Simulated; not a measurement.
# Calculated electrostatic potentials at the O nuclei for Rb3LuP2O8

Cell: a Materials Project structure (computed, not necessarily an observed phase), taken as it stands.

```xyz
14
Lattice="5.6142 0.0000 0.0000 -2.8071 4.8620 0.0000 0.0000 0.0000 8.0569" Properties=species:S:1:pos:R:3 pbc="T T T"
Rb    0.0000    0.0000    4.0284
Rb    0.0000    3.2414    2.0582
Rb    2.8071    1.6207    5.9987
Lu    0.0000    0.0000    0.0000
P     0.0000    3.2414    6.2835
P     2.8071    1.6207    1.7734
O     1.2605    3.9691    6.8114
O     0.0000    1.7858    6.8114
O    -1.2605    3.9691    6.8114
O     1.5466    0.8929    1.2455
O     2.8071    3.0762    1.2455
O     4.0676    0.8929    1.2455
O     0.0000    3.2414    4.7701
O     2.8071    1.6207    3.2868
```

Atoms are numbered from 1 in the order listed; like atoms form one site, named after its first atom.

All values are calculated (DFT, r2SCAN, plane waves and PAW, scalar-relativistic, 500 eV cutoff, Γ-centred 5×5×3 k-points, Fermi–Dirac smearing 0.02 eV), not measured.

The potential at a nucleus is that of all electrons and the other nuclei. A higher potential binds the core electrons more strongly, so differences between sites of one element are the initial-state part of core-level shifts.

Q: Rank the O sites by the potential at the nucleus, lowest first, and give each against the lowest.
A. atom 13: 1 P at 1.51 Å; also 4 Rb at 2.71–3.33 Å
B. atom 7: 1 P at 1.55 Å, 1 Lu at 2.18 Å, angle 165°; also 3 Rb at 2.93–3.31 Å

A: A (0.00 V), B (0.71 V).

The run behind this (14 atoms in its input) took 24 s (wall time) on one thread of Intel Xeon 6975P-C (Granite Rapids), with a peak memory of 1.2 GiB. Launch command: `dft run input.yaml --threads 1 --pin off --max-ram 2560MiB --backend cpu --events-out ev --progress --plain --runs-dir out`. The host was shared with other jobs. The program was a development build.
